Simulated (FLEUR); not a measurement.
CuO: equation of state with LDA

Crystal: CuO.

```
Cu O
1.0
     2.87950    0.00000    0.00000
     0.03907    2.87928    0.00000
     0.01750    0.01724    5.17634
Cu O
2 2
Direct
  0.00000 0.50000 0.00000
  0.50000 0.00000 0.50000
  0.99842 0.00167 0.74989
  0.00158 0.99833 0.25011
```

The cell comes from a database or a generator and needn't be the stable form of this composition.

```json
{"Program": "FLEUR MaX-R8.1 (later development tree)", "Task": "equation of state", "Functional": "LDA", "Potentials or basis": "all-electron", "Basis": "FLAPW", "Kmax": "5.27 1/bohr", "k mesh": "9 × 9 × 5", "Occupations": "fermi-dirac, width 0.05 eV", "Spin": "no spin polarisation", "Gmax": "16.3 1/bohr", "Muffin-tin radii": "Cu 1.86, O 1.42 bohr", "lmax": "Cu 8, O 8", "lnonsphr": "Cu 8, O 8", "Local orbitals a species": "Cu 5, O 3"}
```

The equilibrium volume is 10.22 Å³/atom and the bulk modulus at fixed shape and positions is 196 GPa. The pressure derivative of the bulk modulus is 4.7 (rough: it moves with the points fitted).

Energy against volume, from the lowest point:
```
volume (Å³/atom)  energy (meV/atom)
          10.085               0.80
          10.300               0.00
          10.729              13.69
          11.158              43.99
          11.373              64.29
```

Caveat: the cell was scaled at fixed shape and fractional positions, which overstates the stiffness of a crystal with free parameters, most of all of layers and chains; the run has no spin polarisation.
